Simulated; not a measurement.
**ScGa3: further runs on the relaxed cell**

An exercise on one series of results from a longer session: the logs are not shown, and one member is left open.

Method: DFT PBEsol, scalar-relativistic, plane waves, PAW.

1 further run of the same task is left out (set aside as unsound or not needed).

### The starting structure

Symmetry: Pm-3m, No. 221, cubic system. Conventional cell: a = 4.049 Å, b = 4.049 Å, c = 4.049 Å, α = 90.00°, β = 90.00°, γ = 90.00°. Around Sc (site symmetry m-3m) lie 12 Ga at 2.86 Å. Ga (site symmetry 4/mmm) has 4 Sc at 2.86 Å and 8 Ga at 2.86 Å as nearest neighbours.

Coordinates:

```cif
data_structure
_symmetry_space_group_name_H-M 'P 1'
_symmetry_Int_Tables_number 1
_cell_length_a 4.0486
_cell_length_b 4.0486
_cell_length_c 4.0486
_cell_angle_alpha 90.000
_cell_angle_beta 90.000
_cell_angle_gamma 90.000
_cell_volume 66.36
loop_
_atom_site_label
_atom_site_type_symbol
_atom_site_fract_x
_atom_site_fract_y
_atom_site_fract_z
_atom_site_occupancy
Sc1 Sc 0.00000 0.00000 0.00000 1
Ga1 Ga 0.00000 0.50000 0.50000 1
Ga2 Ga 0.50000 0.00000 0.50000 1
Ga3 Ga 0.50000 0.50000 0.00000 1
```

It is the result of an earlier relaxation at this level (volume 16.59 Å³/atom; gap on the mesh: none (metal)).

Set-up of the first run:

Contents of input.yaml:

```yaml
crystal:
  lattice:
    - [4.0485723025, 0.0, 0.0]
    - [0.0, 4.0485723025, 0.0]
    - [0.0, 0.0, 4.0485723025]
  atoms:
    - { symbol: Sc, position: [0.0, 0.0, 0.0] }
    - { symbol: Ga, position: [0.0, 0.5, 0.5] }
    - { symbol: Ga, position: [0.5, 0.0, 0.5] }
    - { symbol: Ga, position: [0.5, 0.5, 0.0] }
basis:
  ecutwfc: 420
kpoints:
  mp_grid: { grid: [10, 10, 10] }
  band_path:
    path:
      - [[0.0, 0.0, 0.0], [0.0, 0.5, 0.0], [0.5, 0.5, 0.0], [0.0, 0.0, 0.0], [0.5, 0.5, 0.5], [0.0, 0.5, 0.0]]
      - [[0.5, 0.5, 0.5], [0.5, 0.5, 0.0]]
    npoints: 14
hamiltonian:
  xc: pbesol
scf:
  occupations: { method: gaussian, width: 0.1 }
  n_extra_bands: 10
output:
  forces: true
  stress: true
  eigenvalues: true
  populations: true
  dos: { projected: true, de: 0.02, nscf_kmesh: { grid: [15, 15, 15] } }
  bader: true
```

Launch:

```
$ dft run input.yaml --threads 1 --pin off --max-ram 2560MiB --backend cpu --events-out ev --progress --plain --runs-dir out
```

Steps of the session up to this table: Static run: bands, density of states and charges; The cell scaled to 0.97 of its volume; Point at V/V0 = 1.03; Volume × 0.94; Volume × 1.06.

One table of the session follows, with a row left open; its other results are not shown here.

It belongs to the step «Equation of state». 

```
volume (Å³/atom)  energy above the lowest point (meV/atom)  pressure (GPa)
          15.595                                      17.7            5.93
          16.092                                       4.2            2.77
          16.590                                       0.0            0.00
          17.088                                         ?               ?
          17.585                                      14.4           -4.32
```

Estimate the missing values for volume (Å³/atom) = 17.088.

Worked estimate for «energy above the lowest point (meV/atom)». A straight line through the neighbours (16.590, 0.0) and (17.585, 14.4) gives 0.0 + (14.4 − 0.0) × (17.088 − 16.590) / (17.585 − 16.590) = 7.2; a parabola fitted to 3 rows on both sides gives 3.4.

The run gave: energy above the lowest point (meV/atom): 3.9; pressure (GPa): -2.35. In «energy above the lowest point (meV/atom)» the line misses by +3.3 and the parabola by -0.5.

Wall times with 4 atoms in the input, where recorded: PBEsol single point (5 runs), 5.4 to 33 s each on one thread of Arm Neoverse V2; PBEsol cell relaxation, 53 s on one thread of Intel Xeon Platinum 8259CL (Skylake/Cascade Lake). This isn't a like-for-like benchmark. The hosts were shared, and the program was a development build.
